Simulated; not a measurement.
Zr$_{3}$O and its substituted relatives

These are results of an electronic-structure code, DFT r2SCAN, scalar-relativistic, plane waves, PAW, not measurements. (500 eV cutoff, 6×6×8 k-mesh, Gaussian smearing of 0.10 eV, no spin polarisation)

Reference structure (relaxed):

```
CELL_PARAMETERS angstrom
5.65097 0.00000 0.00000
-2.82549 4.89389 0.00000
0.00000 0.00000 5.19483
ATOMIC_POSITIONS crystal
Zr 0.00000 0.66016 0.50000
Zr 0.00000 0.33984 0.00000
Zr 0.66016 0.66016 0.00000
Zr 0.66016 0.00000 0.50000
Zr 0.33984 0.33984 0.50000
Zr 0.33984 0.00000 0.00000
O 0.66667 0.33333 0.75000
O 0.33333 0.66667 0.25000
```

Each substitution replaces an element on all its sites; cell and atoms are then relaxed within the symmetry of the start. The crystals needn't be the stable forms of their compositions. Lengths are those of the primitive cell. Mesh and smearing follow each crystal's size and gap, and all runs are without spin polarisation.

Energies of formation count from the elements' standard states in the same functional (gases as molecules, bromine and mercury as crystals, carbon as graphite, phosphorus as black phosphorus), at zero temperature and without zero-point motion.

Spin-orbit coupling is left out, which matters for the bands and energies of heavy elements.

| change | formula | V (Å³/atom) | a (Å) | b (Å) | c (Å) | gap (eV) | space group | ΔH_f (eV/atom) |
| --- | --- | --- | --- | --- | --- | --- | --- | --- |
| none | Zr3O | 17.96 | 5.651 | 5.651 | 5.195 | metal | P6_322 (182) | -1.523 |
| O→S | Zr3S | 21.81 | 5.927 | 5.927 | 5.735 | metal | P6_322 (182) | -0.862 |
| Zr→Ir | Ir3O | 13.80 | 5.360 | 5.360 | 4.436 | metal | P6_322 (182) | 0.733 |

Time and hardware: 6 of the runs behind this needed 5.8 to 98 s of wall time each (median 31 s), on 2 to 10 threads of various AMD EPYC, Arm Neoverse and Intel Xeon processors (where recorded). Launch command of the longest: `dft run input.yaml --threads 2 --pin off --max-ram 5120MiB --backend cpu --events-out ev --progress --plain --runs-dir out`. Some hosts were shared with other jobs. The program was a development build.
